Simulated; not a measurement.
## Sb: the effect of target pressure

Sb:

```
CELL_PARAMETERS angstrom
0.00000 2.37124 2.37124
2.37124 0.00000 2.37124
2.37124 2.37124 0.00000
ATOMIC_POSITIONS crystal
Sb 0.00000 0.00000 0.00000
```

This isn't the form of Sb at room conditions, which is rhombohedral.

Alike in all runs:

| Quantity | Value |
| --- | --- |
| Program | unnamed code |
| Task | relaxation of cell and atoms |
| Functional | PBEsol |
| Potentials or basis | all-electron LAPW, scalar-relativistic |
| Basis error allowed | 0.001 eV/atom |
| k mesh | 10 × 10 × 10 |
| Occupations | fermi-dirac, width 0.05 eV |
| Spin | no spin polarisation |

Each run relaxes the cell or the atoms first.

| target pressure | relaxed volume (Å³/atom) |
| --- | --- |
| 0 GPa | 26.15 |
| 5 GPa | 24.45 |
| 10 GPa | 23.24 |
| 20 GPa | 21.52 |
| 30 GPa | ? |

**Question.** What does the run with target pressure 30 GPa give?

**Answer.** Relaxed volume 20.32 Å³/atom.

Worked out: In Murnaghan's law V^(-B') rises as a straight line in P. The other rows fit best with B' = 4.5, V0 = 26.15 Å³/atom and B0 = 64 GPa, which gives 20.33 Å³/atom at 30 GPa, against the run's 20.32.

Caveats: the volume moved by over 15 % (some runs).

Run times: 5 timed runs behind this (PBEsol cell relaxation) took 8.6 to 12 s of wall time each (median 12 s), on one thread of Arm Neoverse V1. Launch command: `dft run input.yaml --threads 1 --pin off --max-ram 3072MiB --backend cpu --events-out ev --progress --plain --runs-dir out`. The hosts were shared with other jobs. The program was a development build.
